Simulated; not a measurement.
Crystal: Ag3Au.

```xyz
4
Lattice="4.1111 0.0000 0.0000 0.0000 4.1111 0.0000 0.0000 0.0000 4.1111" Properties=species:S:1:pos:R:3 pbc="T T T"
Au    0.0000    0.0000    0.0000
Ag    2.0555    2.0555    0.0000
Ag    0.0000    2.0555    2.0555
Ag    2.0555    0.0000    2.0555
```

The cell comes from a database or a generator and needn't be the stable form of this composition.

Base run:

```yaml
Program: an electronic-structure code
Functional: LDA
Potentials_or_basis: all-electron LAPW, scalar-relativistic
Cutoff: 223 eV (chosen from the basis error)
Basis_error_allowed: 0.002 eV/atom
k_mesh: 7 × 7 × 7
Occupations: fermi-dirac, width 0.05 eV
Spin: no spin polarisation
```

Its results: pressure -9.2 GPa.

**Question.** The run is repeated on the same cell with these changes: functional from LDA to r2SCAN. What comes out?

**Answer.** Pressure -0.2 GPa.

Of two timed runs behind this (inputs of 4 atoms), the shorter needed 21 s of wall time and the longer 26 s, on 2 threads of Intel Xeon Platinum 8259CL (Skylake/Cascade Lake). The hosts were shared with other jobs. The program was a development build.
